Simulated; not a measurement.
# GeSe: the cost of one run

Method: DFT PBE+D3(BJ), scalar-relativistic, plane waves, PAW.

19 further runs of the same task are left out: 1 that didn't finish, 18 set aside as unsound or not needed.

### 1 Starting point

Symmetry: Fm-3m, No. 225, cubic system. Conventional cell: a = 5.585 Å, b = 5.585 Å, c = 5.585 Å, α = 90.00°, β = 90.00°, γ = 90.00°. Ge (site symmetry m-3m) has 6 Se at 2.79 Å as nearest neighbours. Se (site symmetry m-3m) is surrounded by 6 Ge at 2.79 Å.

Structure file:

```cif
data_structure
_symmetry_space_group_name_H-M 'Fm-3m'
_symmetry_Int_Tables_number 225
_cell_length_a 5.5851
_cell_length_b 5.5851
_cell_length_c 5.5851
_cell_angle_alpha 90.000
_cell_angle_beta 90.000
_cell_angle_gamma 90.000
_cell_volume 174.22
loop_
_atom_site_label
_atom_site_type_symbol
_atom_site_symmetry_multiplicity
_atom_site_Wyckoff_symbol
_atom_site_fract_x
_atom_site_fract_y
_atom_site_fract_z
_atom_site_occupancy
Ge1 Ge 4 a 0.00000 0.00000 0.00000 1
Se1 Se 4 b 0.50000 0.00000 0.00000 1
```

It goes back to an entry of the Materials Project, which need not be the stable form.

This cell was relaxed beforehand with the same method: volume 21.78 Å³/atom, gap on the mesh 0.19 eV.

### 2 The scan

The energy is mapped over volume and the cell's shape.

- volume per atom: 7 values from 18.29 to 25.26 Å³
- c/a of the conventional cell: 7 values from 0.886 to 1.128

Nothing else is relaxed (symmetry fixes all fractional coordinates). Energies count from the relaxed crystal. Points are written as (first, second).

### 3 The run at (18.29 Å³, 1.084)

input.yaml

```yaml
crystal:
  lattice:
    - [0.0, 2.5652239558, 2.7799332009]
    - [2.5652239558, 0.0, 2.7799332009]
    - [2.5652239558, 2.5652239558, 0.0]
  atoms:
    - { symbol: Ge, position: [0.0, 0.0, 0.0] }
    - { symbol: Se, position: [0.5, 0.5, 0.5] }
basis:
  ecutwfc: 420
kpoints:
  mp_grid: { grid: [12, 12, 12] }
hamiltonian:
  xc: pbe
  pseudopotentials: { kind: paw, paw: { folder: soft_1 } }
  dispersion: d3bj
scf:
  occupations: { method: gaussian, width: 0.03 }
output:
  forces: true
  stress: true
  eigenvalues: true
```

Run with:

```sh
> dft run input.yaml --threads 1 --pin off --max-ram 2048MiB --backend cpu --events-out ev --progress --plain --runs-dir out
```

**Question.** How long does this run take on 1 thread of Intel Xeon Platinum 8375C at 2.90GHz (Ice Lake), shared host, and how much memory does it need?

About 4.6 s, with a peak of 0.45 GiB.
